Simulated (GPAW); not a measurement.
# BaC2: equation of state with PBE

The system is BaC2.

```
Ba C
1.0
    -2.20352    2.20352    3.63449
     2.20352   -2.20352    3.63449
     2.20352    2.20352   -3.63449
Ba C
1 2
Cartesian
  0.0000 0.0000 0.0000
  0.0000 0.0000 3.0020
  0.0000 0.0000 4.2670
```

The cell comes from a database or a generator and needn't be the stable form of this composition.

```json
{
  "Program": "GPAW 26.7.0",
  "Task": "equation of state",
  "Functional": "PBE",
  "Potentials or basis": "GPAW PAW data sets (gpaw-data 1.2.1)",
  "Cutoff": "800 eV",
  "Basis": "pw",
  "k mesh": "9 × 9 × 9",
  "Occupations": "fermi-dirac, width 0.05 eV",
  "Spin": "no spin polarisation",
  "Maxiter": "150",
  "Eos scales": "[0.94, 0.96, 0.98, 1.0, 1.02, 1.04, 1.06]"
}
```

The equilibrium volume is 23.47 Å³/atom. The bulk modulus at fixed shape and positions is 66 GPa. The pressure derivative of the bulk modulus is 4.0.

Energy against volume, from the lowest point:
```
volume (Å³/atom)  energy (meV/atom)
          22.118              17.50
          22.589               7.15
          23.059               1.46
          23.530               0.00
          24.000               2.37
          24.471               8.18
          24.942              17.12
```

Wall time 8.4 min on 1 thread of Arm Neoverse V2 (shared host), peak memory 0.53 GiB.

Caveat: the cell was scaled at fixed shape and fractional positions, which overstates the stiffness of a crystal with free parameters, most of all of layers and chains. The run has no spin-orbit coupling, so splittings on Ba are missing.
